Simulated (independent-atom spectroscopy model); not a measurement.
Simulated for a thin specimen: atoms × partial cross section (first Born approximation, Dirac-Hartree-Slater continuum), single scattering, no white lines or giant resonances. Listed are K, p, d and f edges from 35 to 3200 eV; where a pair is split by more than 0.35 of the window only the lower edge is given, and overlap of windows is ignored. Conditions: 80 keV beam, collection semi-angle 10 mrad, window 100 eV.

Question: Every element of the compound shows at least one peak. Which elements are present, and in what ratio?

```tsv
edge (eV)	relative intensity
200	100.0
454	8.1
```

In this model the signal per atom, relative to the largest, is 1.00 for the peak at 200, 0.161 for the peak at 454.

Answer: TiCl₂. Assignments: 200 Cl L2,3, 454 Ti L2,3. Intensity over signal per atom gives Cl 100.0/1.00 ≈ 100, Ti 8.1/0.161 ≈ 50, in the ratio 2 : 1.
